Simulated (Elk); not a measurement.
Momentum density of CaO (Fm-3m)

```yaml
crystal:
  lattice:
    - [0.00000, 2.40650, 2.40650]
    - [2.40650, 0.00000, 2.40650]
    - [2.40650, 2.40650, 0.00000]
  atoms:
    - { symbol: Ca, position: [0.00000, 0.00000, 0.00000] }
    - { symbol: O, position: [0.50000, 0.50000, 0.50000] }
```

Level of theory, where no other is named: LDA, all-electron APW+lo in Elk 11.2.3 with local patches, scalar-relativistic. k mesh 10×10×10, Fermi-Dirac smearing of 0.027 eV, RKmax 7.5. Cell and positions are as listed in the database, not relaxed.

The momentum density of the 16 electrons in bands (cores left out) is summed up to 8 bohr⁻¹ and integrated over planes: J(p) = ∬ ρ(p) d²p⊥, in electrons a cell per bohr⁻¹, impulse approximation, no correlation correction.

Problem. What are the directional profiles (Cartesian directions)?

Solution. 

| p (bohr⁻¹) | J[100] | J[110] | J[111] |
| --- | --- | --- | --- |
| 0.00 | 6.542 | 6.486 | 6.459 |
| 0.25 | 6.427 | 6.366 | 6.355 |
| 0.50 | 5.826 | 5.798 | 5.858 |
| 0.75 | 4.595 | 4.810 | 4.813 |
| 1.00 | 3.466 | 3.546 | 3.490 |
| 1.25 | 2.598 | 2.342 | 2.339 |
| 1.50 | 1.553 | 1.520 | 1.546 |
| 1.75 | 0.936 | 1.012 | 1.022 |
| 2.00 | 0.623 | 0.695 | 0.679 |
| 2.25 | 0.444 | 0.460 | 0.462 |
| 2.50 | 0.347 | 0.315 | 0.321 |
| 2.75 | 0.262 | 0.231 | 0.230 |
| 3.00 | 0.173 | 0.178 | 0.172 |
| 3.25 | 0.129 | 0.134 | 0.135 |
| 3.50 | 0.109 | 0.107 | 0.109 |
| 3.75 | 0.090 | 0.091 | 0.091 |
| 4.00 | 0.077 | 0.078 | 0.077 |

Problem. How many electrons have |p| along the first direction under 4 bohr⁻¹, and how large is the anisotropy?

Solution. Twice the area under J[100] is 15.44 (the cutoff trims the planes, and the coarse grid in p adds an error of a per cent or so) of 16; the rest lies at higher momentum, in the tails that orthogonality to the cores and any tightly bound shells give, or beyond the cutoff. Against J[100], the largest difference is J[111] − J[100] near p = 1.25, -0.259, or -4.0 % of J(0).

Limits of these numbers: this read-out of Elk was held against a second program or published values on a few crystals only.

The Elk run behind this (2 atoms in its input, one SCF iteration) took 49 s (wall time) on one thread of Arm Neoverse V1. Command: `OMP_NUM_THREADS=1 elk`. The host was shared with other jobs, which can slow a run.
